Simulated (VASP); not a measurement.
# CuI (P4/nmm) in VASP: further runs

One crystal, CuI, is run at these levels: PBE; tasks: single point.

Program: VASP 6.6.1. These are calculated values, not measurements. Logs are shortened: lines on timing, memory, paths and dates and some standing lists are left out, and cuts for length are marked.

### Step 1. The crystal as given

It takes space group P4/nmm (No. 129, tetragonal). The conventional cell has a = 4.090 Å, b = 4.090 Å, c = 6.551 Å, α = 90.00°, β = 90.00°, γ = 90.00°. I (site symmetry 4mm) has 4 Cu at 2.65 Å as nearest neighbours. Around Cu (site symmetry -4m2) lie 4 I at 2.65 Å and 4 Cu at 2.89 Å.

Measurements of this composition are mostly on another form, of space group No. 216.

### Step 2. Single point, PBE

INCAR reads:

```
SYSTEM = CuI
PREC     = Accurate       ! precision mode
ENCUT    = 650            ! plane-wave cutoff, eV
EDIFF    = 1E-6           ! SCF threshold, eV
ISMEAR   = 0              ! smearing method
SIGMA    = 0.05           ! smearing width, eV
LREAL    = .False.        ! projectors in reciprocal space
LASPH    = .True.         ! aspherical terms in the spheres
NELM     = 100            ! most SCF steps
ALGO     = Normal         ! electronic algorithm
ISIF     = 2              ! what is computed and relaxed
LWAVE    = .False.        ! write WAVECAR
LCHARG   = .False.        ! write CHGCAR
GGA      = PE             ! functional
NBANDS   = 26             ! bands
ADDGRID  = .False.
```

KPOINTS reads:

```
Automatic mesh
0
Gamma
  2 2 2
  0 0 0
```

POSCAR reads:

```
CuI
1.0
    4.0901961900      0.0000000000      0.0000000000
    0.0000000000      4.0901961900      0.0000000000
    0.0000000000      0.0000000000      6.5514580400
I Cu
2 2
Direct
    0.0121840000      0.4757450000      0.7465020000
    0.5096310000     -0.0232460000      0.2621510000
    0.0134950000     -0.0089700000     -0.0003610000
    0.4915550000      0.5177940000      0.0062190000
```

Potentials or basis: VASP PAW PBE potentials, release 64 (I, Cu).

On the command line:

```
> cat potpaw_PBE.64/I/POTCAR potpaw_PBE.64/Cu/POTCAR > POTCAR
> mpirun -np 1 vasp_std > vasp.out
```

OUTCAR:

```text
SYSTEM = CuI
   PREC = Accurate
   ENCUT = 650
   EDIFF = 1E-6
   ISMEAR = 0
   LREAL = .False.
   LASPH = .True.
   NELM = 100
   ISIF = 2
   GGA = PE

 Found      8 irreducible k-points:

 Following reciprocal coordinates:
            Coordinates               Weight
  0.000000  0.000000  0.000000      1.000000
  0.500000  0.000000  0.000000      1.000000
  0.000000  0.500000  0.000000      1.000000
  0.500000  0.500000  0.000000      1.000000
  0.000000  0.000000  0.500000      1.000000
  0.500000  0.000000  0.500000      1.000000
   k-points           NKPTS =      8   k-points in BZ     NKDIM =      8   number of bands    NBANDS=     26
   number of dos      NEDOS =    301   number of ions     NIONS =      4
   total plane-waves  NPLWV =  69984
   dimension x,y,z NGX =    36 NGY =   36 NGZ =   54
   dimension x,y,z NGXF=    72 NGYF=   72 NGZF=  108
   ions per type =               2   2
   NGX,Y,Z   is equivalent  to a cutoff of  14.63, 14.63, 13.70 a.u.
   NGXF,Y,Z  is equivalent  to a cutoff of  29.26, 29.26, 27.41 a.u.
 SYSTEM =  CuI
   PREC   = accura    normal or accurate (medium, high low for compatibility)
   ISTART =      0    job   : 0-new  1-cont  2-samecut
   ICHARG =      2    charge: 1-file 2-atom 10-const
   ISPIN  =      1    spin polarized calculation?
   LNONCOLLINEAR =      F non collinear calculations
   LSORBIT =      F    spin-orbit coupling
   LASPH  =      T    aspherical Exc in radial PAW
   ENCUT  =  650.0 eV  47.77 Ry    6.91 a.u.   8.50  8.50 13.62*2*pi/ulx,y,z
   NELM   =    100;   NELMIN=  2; NELMDL= -5     # of ELM steps
   EDIFF  = 0.1E-05   stopping-criterion for ELM
   LREAL  =      F    real-space projection
   EDIFFG = 0.1E-04   stopping-criterion for IOM
   NSW    =      0    number of steps for IOM
   IBRION =     -1    ionic relax: 0-MD 1-quasi-New 2-CG
   NFREE  =      0    steps in history (QN), initial steepest desc. (CG)
   ISIF   =      2    stress and relaxation
   ISYM   =      2    0-nonsym 1-usesym 2-fastsym
   POTIM  = 0.5000    time-step for ionic-motion
   TEBEG  =    0.0;   TEEND  =   0.0 temperature during run
   PSTRESS=    0.0 pullay stress
   NELECT =      36.0000    total number of electrons
   NUPDOWN=      -1.0000    fix difference up-down
   EMIN   =  10.00;   EMAX   =-10.00  energy-range for DOS
   EFERMI =   0.00;   METHOD = LEGACY
   ISMEAR =     0;   SIGMA  =   0.05  broadening in eV -4-tet -1-fermi 0-gaus
   EFERMI_NEDOS =   21; number of points for ismear=-14 and -15
   IALGO  =     38    algorithm
   IMIX   =      4    mixing-type and parameters
     AMIX     =   0.40;   BMIX     =  1.00
     AMIX_MAG =   1.60;   BMIX_MAG =  1.00
  volume/ion in A,a.u.               =      27.40       184.91
  Fermi-wavevector in a.u.,A,eV,Ry     =   1.129536  2.134514 17.359028  1.275853
  Thomas-Fermi vector in A             =   2.266230
   LORBIT       =      0    0 simple, 1 ext, 2 COOP (PROOUT), +10 PAW based schemes
   GGA     = PE    functional components
   LHFCALC =     F    Hartree Fock is set to
   AEXX    =    0.0000 exact exchange contribution
   IVDW    =     0    specifies the selected vdW correction
   LEPSILON=     F    determine dielectric tensor
   LRPA    =     F    only Hartree local field effects (RPA)
 non-spin polarized calculation
 Gauss-broadening in eV      SIGMA  =   0.05
  energy-cutoff  :      650.00
  volume of cell :      109.60
 maximum number of plane-waves:      4139
 NGX is ok and might be reduce to    36
   NGX = 17   NGY = 17   NGZ = 27

 number of electron      35.9999998 magnetization

 Free energy of the ion-electron system (eV)
  ---------------------------------------------------
  ext. energy  EPLUGINS =         0.00000000
  ---------------------------------------------------
  free energy    TOTEN  =       -10.31262818 eV

  energy without entropy =      -10.31262818  energy(sigma->0) =      -10.31262818

 E-fermi :   4.6722     XC(G=0):  -8.9348

 val. band max:        4.4136457073   @ k =   0.0000   0.0000   0.0000
 cond. band min:       6.1080377363   @ k =   0.0000   0.0000   0.0000
 fundamental gap:      1.6943920291
 Fermi energy:         4.6721907425

 k-point     1 :       0.0000    0.0000    0.0000
  band No.  band energies     occupation
      1      -9.3708      2.00000
      2      -8.6710      2.00000
      3      -1.3236      2.00000
      4       0.6207      2.00000
      5       0.8309      2.00000
      6       0.8781      2.00000
[... 18 lines left out ...]
     25      12.8852      0.00000
     26      13.2180      0.00000

 k-point     2 :       0.5000    0.0000    0.0000
  band No.  band energies     occupation
      1      -8.7796      2.00000
      2      -8.7363      2.00000
      3      -0.6703      2.00000
      4      -0.6098      2.00000
      5       0.2380      2.00000
      6       0.2592      2.00000
[... 18 lines left out ...]
     25      10.9647      0.00000
     26      11.1913      0.00000

 k-point     3 :       0.0000    0.5000    0.0000
  band No.  band energies     occupation
      1      -8.7727      2.00000
      2      -8.7350      2.00000
      3      -0.7258      2.00000
      4      -0.6396      2.00000
      5       0.2585      2.00000
      6       0.2998      2.00000
[... 18 lines left out ...]
     25      10.9262      0.00000
     26      11.1283      0.00000

 k-point     4 :       0.5000    0.5000    0.0000
  band No.  band energies     occupation
      1      -8.4956      2.00000
      2      -8.4632      2.00000
      3      -1.0201      2.00000
      4      -1.0051      2.00000
      5       0.6744      2.00000
      6       0.7653      2.00000
[... 18 lines left out ...]
     25      14.0291      0.00000
     26      14.0643      0.00000

 k-point     5 :       0.0000    0.0000    0.5000
  band No.  band energies     occupation
      1      -9.1897      2.00000
      2      -8.8970      2.00000
      3      -0.6758      2.00000
      4      -0.0293      2.00000
      5       0.7283      2.00000
      6       0.7693      2.00000
[... 18 lines left out ...]
     25      10.5204      0.00000
     26      11.8986      0.00000

 k-point     6 :       0.5000    0.0000    0.5000
  band No.  band energies     occupation
      1      -8.7724      2.00000
      2      -8.7326      2.00000
      3      -1.0956      2.00000
      4      -1.0005      2.00000
      5       0.6969      2.00000
      6       0.8006      2.00000
[... 18 lines left out ...]
     25      12.4213      0.00000
     26      12.4603      0.00000

 [... further k-points ...]

------------------------ aborting loop because EDIFF is reached ----------------------------------------

  FORCE on cell =-STRESS in cart. coord.  units (eV):
  Direction    XX          YY          ZZ          XY          YZ          ZX
  --------------------------------------------------------------------------------------
  -------------------------------------------------------------------------------------
  Total        2.8542393      3.3966550      1.6303028      0.0142151      0.4810336      0.4151432
  in kB       41.7229227     49.6518893     23.8315672      0.2077951      7.0316905      6.0685122
  external PRESSURE =      38.4021264 kB  Pullay stress =       0.0000000 kB

 VOLUME and BASIS-vectors are now :
 -----------------------------------------------------------------------------
  energy-cutoff  :      650.00
  volume of cell :      109.60
      direct lattice vectors                 reciprocal lattice vectors
     4.090196190  0.000000000  0.000000000     0.244487050  0.000000000  0.000000000
     0.000000000  4.090196190  0.000000000     0.000000000  0.244487050  0.000000000
     0.000000000  0.000000000  6.551458040     0.000000000  0.000000000  0.152637778

 POSITION                                       TOTAL-FORCE (eV/Angst)
 -----------------------------------------------------------------------------------
      0.04983      1.94589      4.89068        -0.147499      0.010429     -0.284761
      2.08449      3.99512      1.71747         0.099059      0.297697      0.321950
      0.05520      4.05351      6.54909        -0.053749     -0.053750      0.120638
      2.01056      2.11788      0.04074         0.102189     -0.254377     -0.157827
 -----------------------------------------------------------------------------------
    total drift:                                0.000155      0.000237      0.000338

  FREE ENERGIE OF THE ION-ELECTRON SYSTEM (eV)
  ---------------------------------------------------
  free  energy   TOTEN  =       -10.3126281828 eV

  energy  without entropy=      -10.3126281828  energy(sigma->0) =      -10.31262818
```

Wall time 24 s (1 thread of AMD EPYC 9R45 (Zen 5), shared host); peak memory 0.23 GiB.

These settings aren't checked as converged: the numbers below hold their error.

Results:

```
Free energy            : -10.3126 eV
Pressure               : 3.8 GPa
Largest force          : 0.450 eV/Å
Band gap on the k mesh : 1.69 eV, direct
```

Caveat: the k mesh is coarse (spacing up to 0.77 Å⁻¹), so the values aren't converged; spin-orbit coupling is left out, which moves the levels of the heavy elements.

### Step 3. Single point, PBE

INCAR: that of step 2 with these lines changed.

```diff
@@ -2,3 +2,3 @@
 PREC     = Accurate       ! precision mode
-ENCUT    = 650            ! plane-wave cutoff, eV
+ENCUT    = 400            ! plane-wave cutoff, eV
 EDIFF    = 1E-6           ! SCF threshold, eV
```

KPOINTS reads:

```
Automatic mesh
0
Gamma
  3 3 2
  0 0 0
```

POSCAR reads:

```
CuI
1.0
    4.0901961900      0.0000000000      0.0000000000
    0.0000000000      4.0901961900      0.0000000000
    0.0000000000      0.0000000000      6.5514580400
I Cu
2 2
Direct
    0.0000000000      0.5000000000      0.7430343600
    0.5000000000      0.0000000000      0.2569656400
    0.0000000000      0.0000000000      0.0000000000
    0.5000000000      0.5000000000      0.0000000000
```

Potentials or basis: VASP PAW PBE potentials, release 64 (I, Cu).

On the command line:

```
> cat potpaw_PBE.64/I/POTCAR potpaw_PBE.64/Cu/POTCAR > POTCAR
> mpirun -np 1 vasp_std > vasp.out
```

Wall time 12 s (1 thread of AMD EPYC 9R45 (Zen 5), shared host); peak memory 0.15 GiB.

These settings aren't checked as converged: the numbers below hold their error.

What came out:

| Item | Value |
| --- | --- |
| Free energy | -10.9387 eV |
| Pressure | 1.8 GPa |
| Largest force | 0.200 eV/Å |
| Band gap on the k mesh | 1.62 eV, direct |

Caveat: the k mesh is coarse (spacing up to 0.51 Å⁻¹), so the values aren't converged; spin-orbit coupling is left out, which moves the levels of the heavy elements; this functional lacks dispersion, which binds the layers, so the pressure and a relaxed spacing across them are unreliable.
